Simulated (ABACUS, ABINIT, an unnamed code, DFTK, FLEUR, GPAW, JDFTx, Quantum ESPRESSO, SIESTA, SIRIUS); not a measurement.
# YSb: programs and potentials compared

```
CELL_PARAMETERS angstrom
0.00000 3.09500 3.09500
3.09500 0.00000 3.09500
3.09500 3.09500 0.00000
ATOMIC_POSITIONS crystal
Sb 0.99456 0.00094 0.99519
Y 0.50423 0.49907 0.50558
```

Atoms were shifted at random by some hundredths of an Å from the given cell, which wasn't relaxed again for these runs.

Alike in all runs: task single point; functional PBEsol; k mesh 8 × 8 × 8; occupations fermi-dirac, width 0.05 eV; no spin polarisation; no spin-orbit coupling. A missing gap at this level doesn't show that the real crystal is a metal. Pressure is positive in compression and, in plane waves, holds the error of the finite cutoff.

```tsv
program and potentials	plane-wave cutoff (eV)	notes	band gap (eV)	pressure (GPa)	largest force (eV/Å)	energy over the undisturbed cell (meV/atom)
ABACUS, PseudoDojo NC SR 0.4.1 PBEsol standard, plane waves	1102	-	no gap	-2.04	0.339	6.09
Quantum ESPRESSO, GBRV 1.5 PBEsol	612	-	no gap	-2.19	0.338	6.06
ABINIT, PseudoDojo NC SR PBEsol v0.4.1 standard	1088	-	no gap	-2.07	0.338	6.06
SIRIUS, PseudoDojo 0.4.1 PBEsol standard (scalar relativistic)	1102	-	no gap	-2.05	0.338	-
SIESTA, files PseudoDojo sr-pbesol-0.4.1-standard, DZP (energy shift 0.003 Ry; two zetas on semicore shells)	-	atomic basis	no gap	-1.98	0.356	6.35
JDFTx, PseudoDojo-SR-PBEsol-0.4.1-standard with smoothed tails	1088	-	no gap	-2.07	0.338	6.06
GPAW, PAW data sets generated for this functional	600	-	no gap	-2.24	0.335	6.01
unnamed code, all-electron LAPW, scalar-relativistic	-	-	no gap	-2.03	0.339	-
FLEUR, all-electron, FLAPW	-	-	no gap	-	0.339	6.12
DFTK, PseudoDojo SR PBEsol 0.4.1 standard (PBEsol)	1088	-	no gap	-2.07	0.338	-
```

Force on atom 1 (Sb), eV/Å:

| program and potentials | x | y | z |
| --- | --- | --- | --- |
| ABACUS, PseudoDojo NC SR 0.4.1 PBEsol standard, plane waves | 0.123 | 0.294 | 0.113 |
| Quantum ESPRESSO, GBRV 1.5 PBEsol | 0.123 | 0.294 | 0.113 |
| ABINIT, PseudoDojo NC SR PBEsol v0.4.1 standard | 0.123 | 0.294 | 0.113 |
| SIRIUS, PseudoDojo 0.4.1 PBEsol standard (scalar relativistic) | 0.123 | 0.294 | 0.113 |
| SIESTA, files PseudoDojo sr-pbesol-0.4.1-standard, DZP (energy shift 0.003 Ry; two zetas on semicore shells) | 0.130 | 0.309 | 0.119 |
| JDFTx, PseudoDojo-SR-PBEsol-0.4.1-standard with smoothed tails | 0.123 | 0.294 | 0.113 |
| GPAW, PAW data sets generated for this functional | 0.122 | 0.291 | 0.112 |
| unnamed code, all-electron LAPW, scalar-relativistic | 0.123 | 0.294 | 0.113 |
| FLEUR, all-electron, FLAPW | 0.124 | 0.294 | 0.113 |
| DFTK, PseudoDojo SR PBEsol 0.4.1 standard (PBEsol) | 0.123 | 0.294 | 0.113 |

None finds a gap. The pressure spans -2.24 (GPAW, PAW data sets generated for this functional) to -1.98 GPa (SIESTA, files PseudoDojo sr-pbesol-0.4.1-standard, DZP (energy shift 0.003 Ry; two zetas on semicore shells)), with all-electron results at -2.03. Rows in atomic bases carry the error of their basis and grid, which can be large.

The functional is the same throughout but for its coding, so the spread measures potentials, basis and numerics; runs on potential files found faulty are left out.

Cost (inputs of 2 atoms): PBEsol single point in the unnamed code, 1.9 min on one thread. Time covers all that its run computed. The hosts were shared with other jobs. The unnamed code was a development build. Quantum ESPRESSO was version 7.5.
